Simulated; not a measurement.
Set up this calculation, as the native input.

| Quantity | Value |
| --- | --- |
| Task | relaxation of cell and atoms |
| Functional | HSEsol |
| Potentials or basis | built-in PAW |
| Cutoff | 420 eV (not typed: the program's choice for these potentials) |
| k mesh | 6 × 6 × 6 |
| Occupations | fermi-dirac, width 0.05 eV |
| Spin | collinear spin, ferromagnetic start |
| Starting moments | [0.6, 4.0] μB |

The system is MnIr.

```
Ir Mn
1.0
     1.32460    0.76476    4.23986
    -1.32460    0.76476    4.23986
     0.00000   -1.52951    4.23986
Ir Mn
1 1
Direct
  0.00000 0.00000 0.00000
  0.50000 0.50000 0.50000
```

The cell comes from a database or a generator and needn't be the stable form of this composition.

One way to write it, as run:

input

```
crystal:
  lattice:
    - [1.3245967099, 0.764756267, 4.2398614195]
    - [-1.3245967099, 0.764756267, 4.2398614195]
    - [0.0, -1.5295125341, 4.2398614195]
  atoms:
    - { symbol: Ir, position: [0.0, 0.0, 0.0], spin: 0.6 }
    - { symbol: Mn, position: [0.5, 0.5, 0.5], spin: 4.0 }
hamiltonian:
  xc:
    exchange: hjs_pbesol
    correlation: pbesol
    exx: { coeff: 0.25, omega: 0.207 }
  pseudopotentials: { kind: paw }
magnetization:
  spin_polarized: true
kpoints:
  mp_grid: { grid: [6, 6, 6] }
scf:
  occupations: { method: fermi_dirac, width: 0.05 }
output:
  forces: true
  stress: true
  eigenvalues: true
relax:
  f_tol: 0.01
  max_steps: 40
  cell: { stress_tol: 0.05 }
```

It gave:

```yaml
Relaxed_volume: 14.54 Å³/atom
Relaxed_cell: a = 4.533 Å, b = 4.533 Å, c = 4.533 Å, α = 36.21°, β = 36.21°, γ = 36.21°
Space_group_after_relaxing_to_0.05_Å: R-3m (No. 166)
Energy_gained_by_relaxing: 140.2 meV/atom
Ionic_steps: 8
Pressure_after_relaxing: 0.0 GPa
Band_gap_on_the_k_mesh: none (metal or under the smearing width)
Net_moment: 4.96 μB per cell
Absolute_moment: 5.00 μB per cell
Site_moments: Ir +0.62; Mn +4.17 μB
```

Caveat: the k mesh is coarse (spacing up to 0.46 Å⁻¹), so the values aren't converged, least of all with exact exchange; the magnetic or orbital state may not be the lowest; the plane-wave basis is chosen anew once the cell has moved, so the energies of steps on either side of that aren't comparable; the PAW data sets come from PBE, with cores solved anew for the run's functional, which leaves a small shift of forces and pressure.

It took 7.3 min on 1 × NVIDIA H100 80GB HBM3 with 2 threads of AMD EPYC 7R13 Processor (Zen 3), with other jobs on the host, peak memory 2.3 GiB.
